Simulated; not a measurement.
**TiPd under changes of volume**

One of the cells (16.079 Å³/atom); the others are scaled copies at fixed shape and fractional positions:

```
Pd Ti
1.0
     3.18000    0.00000    0.00000
     0.00000    3.18000    0.00000
     0.00000    0.00000    3.18000
Pd Ti
1 1
Direct
  0.00000 0.00000 0.00000
  0.50000 0.50000 0.50000
```

```yaml
Program: an electronic-structure code
Functional: LDA
Potentials_or_basis: all-electron LAPW, scalar-relativistic
Cutoff: 253 eV (chosen from the basis error)
Basis_error_allowed: 0.001 eV/atom
k_mesh: 8 × 8 × 8
Occupations: fermi-dirac, width 0.05 eV
Spin: no spin polarisation
```

```tsv
volume (Å³/atom)	energy over the lowest point (meV/atom)	pressure (GPa)
15.114	0.00	-2.1
15.436	7.91	-5.6
15.757	22.47	-8.8
16.079	?	?
16.400	68.60	-14.0
16.722	98.91	-16.1
17.043	133.31	-18.0
```

Question: What does the run at 16.079 Å³/atom give?

Answer: Energy over the lowest point 42.92 meV/atom; pressure -11.5 GPa.

Worked out: A Birch-Murnaghan fit of order 3 (a polynomial in V^(-2/3)) to the other rows has its minimum at 14.93 Å³/atom, just outside them, with B0 = V·E''(V) = 185 GPa and B' = 4.6. It gives 42.94 meV/atom at 16.079 Å³/atom, against the run's 42.92, and -dE/dV = -11.5 GPa, against -11.5.

Energies are extrapolated to zero smearing.

Time and hardware: 7 timed runs behind this (LDA single point; inputs of 2 atoms) needed 10 to 11 s of wall time each (median 11 s), on one thread of Arm Neoverse V1. Launch command: `dft run input.yaml --threads 1 --pin off --max-ram 3072MiB --backend cpu --events-out ev --progress --plain --runs-dir out`. The hosts were shared, and the program was a development build.
